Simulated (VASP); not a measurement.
ThSb:

```
Th Sb
1.0
     0.00000    3.15900    3.15900
     3.15900    0.00000    3.15900
     3.15900    3.15900    0.00000
Th Sb
1 1
Direct
  0.00000 0.00000 0.00000
  0.50000 0.50000 0.50000
```

```yaml
Program: VASP 6.6.1
Task: single point
Functional: PBE
Potentials_or_basis: VASP PAW PBE potentials, release 64 (Th, Sb)
Cutoff: 520 eV
k_mesh: 7 × 7 × 7
Occupations: fermi-dirac, width 0.05 eV
Spin: no spin polarisation
```

On this cell: pressure 2.1 GPa; largest force zero by symmetry; band gap on the k mesh none (metal or under the smearing width).

The same run follows on a disturbed copy (atoms moved at random, drawn with an rms of 0.05 Å):

```
Th Sb
1.0
     0.00000    3.15900    3.15900
     3.15900    0.00000    3.15900
     3.15900    3.15900    0.00000
Th Sb
1 1
Cartesian
  0.0324 -0.0634 -0.0375
  3.1801 3.2013 3.1577
```

Task: What changes?

Result: The energy (extrapolated to zero smearing) moves by +24.6 meV/atom; pressure 2.5 GPa; largest force 0.876 eV/Å; band gap on the k mesh none (metal or under the smearing width).

Forces in eV/Å, atoms in the order of the input:
```
Th  -0.085  0.828  0.273
Sb   0.085 -0.828 -0.273
```

Stress tensor (GPa, compression positive):
```
 2.06  0.04  0.01
 0.04  3.19 -0.13
 0.01 -0.13  2.18
```

Caveats: spin-orbit coupling is left out, which moves the levels of the heavy elements.

Of two timed runs behind this (PBE single point; inputs of 2 atoms), the shorter took 26 s of wall time and the longer 2.7 min, on one MPI rank of Intel Xeon Platinum 8488C (Sapphire Rapids). Launch command: `mpirun -np 1 vasp_std > vasp.out`. The hosts were shared, so the times are rough.
